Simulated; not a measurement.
**NbRh: strain and displacement**

```xyz
2
Lattice="2.8420 0.0000 0.0000 0.0000 2.8420 0.0000 0.0000 0.0000 3.8090" Properties=species:S:1:pos:R:3 pbc="T T T"
Nb    0.0000    0.0000    0.0000
Rh    1.4210    1.4210    1.9045
```

Atom numbers follow the list: Nb1, Rh2.

The geometry is COD entry 2310202, unchecked; take it as a test cell.

Theory: DFT, PBE, PAW with the program's default frozen-core files, scalar-relativistic.

Sampling and basis: a Γ-centred 14×14×11 k mesh, Fermi–Dirac smearing of 0.05 eV, cutoff 420 eV, no spin polarisation.

The unchanged cell is at 7.59 GPa.

In a metal, stresses and small energies carry noise from the k mesh.

x, y and z are the Cartesian axes of the cell as listed; fractional coordinates follow a strain, and an engineering shear is twice the off-diagonal strain component.

Task: One change gave: energy change +0.7 meV/atom; stress change (xx, yy, zz, yz, xz, xy) 0.01, 0.01, 0.12, 0.00, 0.00, 0.71 GPa, compression positive. Which change was it?
A. xy engineering shear strain of -2 %
B. atom 1 (Nb) moved by (0.1414, 0.1414, 0.0000) Å
C. z strained by +4 % at fixed volume

Result: A. For z strained by +4 % at fixed volume: energy change +12.4 meV/atom; stress change (xx, yy, zz, yz, xz, xy) 3.30, 3.30, -8.18, 0.00, 0.00, 0.00 GPa, compression positive. For atom 1 (Nb) moved by (0.1414, 0.1414, 0.0000) Å: energy change +46.4 meV/atom; stress change (xx, yy, zz, yz, xz, xy) 1.93, 1.93, 2.60, 0.00, 0.00, 0.10 GPa, compression positive; change of the force on Nb1 (-0.667, -0.667, 0.000) eV/Å.

Task: What force constant does this one finite step give for Nb1 along its displacement (all its periodic images move with it)?

Result: k = −ΔF·u/|u|² = 4.72 eV/Å², so the force pulls the atom back.

Cost: 4 timed runs behind this (inputs of 2 atoms) needed 9.1 to 24 s of wall time each, on one thread of Arm Neoverse V1 or Arm Neoverse V2. Launch command: `dft run input.yaml --threads 1 --pin off --max-ram 2048MiB --backend cpu --events-out ev --progress --plain --runs-dir out`. The hosts were shared with other jobs. The program was a development build.
